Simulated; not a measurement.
## Several inputs for As2O3

Cell: a structure deposited in the COD.

```cif
data_As2O3
_symmetry_space_group_name_H-M 'Fd-3m:1'
_symmetry_Int_Tables_number 227
_cell_length_a 11.0771
_cell_length_b 11.0771
_cell_length_c 11.0771
_cell_angle_alpha 90.000
_cell_angle_beta 90.000
_cell_angle_gamma 90.000
loop_
_atom_site_label
_atom_site_type_symbol
_atom_site_symmetry_multiplicity
_atom_site_Wyckoff_symbol
_atom_site_fract_x
_atom_site_fract_y
_atom_site_fract_z
As As 32 e 0.3965 0.3965 0.8965
O O 48 f 0.5760 0.7500 0.2500
```

One atom of each set is listed; the run and its k-mesh use a cell of 20 atoms with edges of 7.83, 7.83, 7.83 Å.

Reference run. The numbers come from a DFT calculation (PBE, plane waves and PAW, scalar-relativistic, 420 eV cutoff, Γ-centred 3×3×3 k-points, Fermi–Dirac smearing 0.02 eV).

It gives V_zz (10²¹ V/m²) As -27.4 (η 0.00), O 11.95 (η 0.68). Each of these runs changes the input as listed (caps on SCF iterations aside):

A. hamiltonian.dispersion: not typed → d4; scf.mixing.algorithm: not typed → anderson; scf.mixing.beta: not typed → 0.05
B. hamiltonian.pseudopotentials: {kind: paw} → {kind: paw, source: dft}

Question: How does each run end, and how far do the gradients move?

Answer: 

```
run   As V_zz (η)    O V_zz (η)  largest change of a gradient tensor, all atoms                                                      note
  A  -27.4 (0.00)  11.95 (0.68)                                            0.00                                                 converged
  B  -27.6 (0.00)  11.90 (0.68)                                            0.21  converged; another set of PAW files; cutoff taken 930 eV
```

Run B moves them most, on As (V_zz from -27.4 to -27.6).

On the reference run: The calculated pressure of 5 GPa (PBE) comes largely from the unrelaxed atoms: it is 1.5 GPa once they are relaxed in the same cell. The largest force is 0.7 eV/Å, so the atoms aren't at the calculated equilibrium and relaxing them would move these values.

Run times: 4 timed runs behind this (inputs of 20 atoms) took 14 to 36 s of wall time each, on one thread of Intel Xeon 6975P-C (Granite Rapids). Launch command: `dft run input.yaml --threads 1 --pin off --max-ram 2560MiB --backend cpu --events-out ev --progress --plain --runs-dir out`. The hosts were shared, so the times are rough. The program was a development build.
